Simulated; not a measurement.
An input and the part of its output that reports the observables at the nuclei.

The start is an entry of the Crystallography Open Database (COD; perhaps a calculated or model structure).

```yaml
crystal:
  lattice:
    - [8.823, 0.0, 0.0]
    - [0.0, 5.859, 0.0]
    - [0.0, 0.0, 7.387]
  atoms:
    - { symbol: K, position: [0.328, 0.75, 0.665] }
    - { symbol: K, position: [0.672, 0.25, 0.335] }
    - { symbol: K, position: [0.172, 0.25, 0.165] }
    - { symbol: K, position: [0.828, 0.75, 0.835] }
    - { symbol: Al, position: [0.071, 0.25, 0.677] }
    - { symbol: Al, position: [0.929, 0.75, 0.323] }
    - { symbol: Al, position: [0.429, 0.75, 0.177] }
    - { symbol: Al, position: [0.571, 0.25, 0.823] }
    - { symbol: H, position: [0.717, 0.25, 0.956] }
    - { symbol: H, position: [0.283, 0.75, 0.044] }
    - { symbol: H, position: [0.783, 0.75, 0.456] }
    - { symbol: H, position: [0.217, 0.25, 0.544] }
    - { symbol: H, position: [0.56, 0.474, 0.693] }
    - { symbol: H, position: [0.44, 0.974, 0.307] }
    - { symbol: H, position: [0.94, 0.526, 0.193] }
    - { symbol: H, position: [0.06, 0.026, 0.807] }
    - { symbol: H, position: [0.44, 0.526, 0.307] }
    - { symbol: H, position: [0.56, 0.026, 0.693] }
    - { symbol: H, position: [0.06, 0.474, 0.807] }
    - { symbol: H, position: [0.94, 0.974, 0.193] }
    - { symbol: H, position: [0.087, 0.75, 0.436] }
    - { symbol: H, position: [0.913, 0.25, 0.564] }
    - { symbol: H, position: [0.413, 0.25, 0.936] }
    - { symbol: H, position: [0.587, 0.75, 0.064] }
kpoints:
  mp_grid: { grid: [3, 5, 4] }
scf:
  occupations: { method: fermi_dirac, width: 0.02 }
hamiltonian:
  xc: pbe
  pseudopotentials: { kind: paw }
output:
  forces: true
  stress: true
  populations: true
  efg:
    quadrupole_moments_barn: { K: 0.0603, Al: 0.1466, H: 0.00285783 }
    contact_densities: true
relax:
  f_tol: 0.02
  max_steps: 60
```

```sh
dft run input.yaml --threads 1 --pin off --max-ram 2560MiB --backend cpu --events-out ev --progress --plain --runs-dir out
```

The run relaxes the ions first, and the block belongs to the relaxed positions.

Of the output, the block on the nuclei alone is shown; the set-up, the SCF iterations, energies, forces and stress are cut. One atom of each set with nearly equal values is shown.

```
--- PAW observables at the nuclei: V_zz in 10²¹ V/m², potentials from the cell's mean, atoms counted from 1 ---
  atom   1  K  V_zz =    +0.505721   η = 0.8454   by run symmetry: allowed   C_q = +0.7374 MHz
            electrostatic potential = -2060.075713 V   contact ρ = 34766.713431 e/Å³
  atom   5  Al V_zz =    -0.476757   η = 0.6182   by run symmetry: allowed   C_q = -1.6900 MHz
            electrostatic potential = -1223.305163 V   contact ρ = 10083.560968 e/Å³
  atom   9  H  V_zz =    +0.876347   η = 0.0353   by run symmetry: allowed   C_q = +0.0606 MHz
            electrostatic potential = -37.519846 V   contact ρ = 2.904902 e/Å³
  atom  13  H  V_zz =    +0.840217   η = 0.0330   by run symmetry: allowed   C_q = +0.0581 MHz
            electrostatic potential = -37.504515 V   contact ρ = 2.921129 e/Å³
  atom  21  H  V_zz =    +0.985707   η = 0.0039   by run symmetry: allowed   C_q = +0.0681 MHz
            electrostatic potential = -37.497702 V   contact ρ = 2.917786 e/Å³
```

The relaxation (5 steps) took 85 s of wall time (85 s of CPU time) and 0.67 GiB at its peak, on 1 thread of Arm Neoverse V1 (aarch64; 8 cores open to the job, memory cap 2.5 GiB, no GPU), a shared host with a load of 0.5 a core.
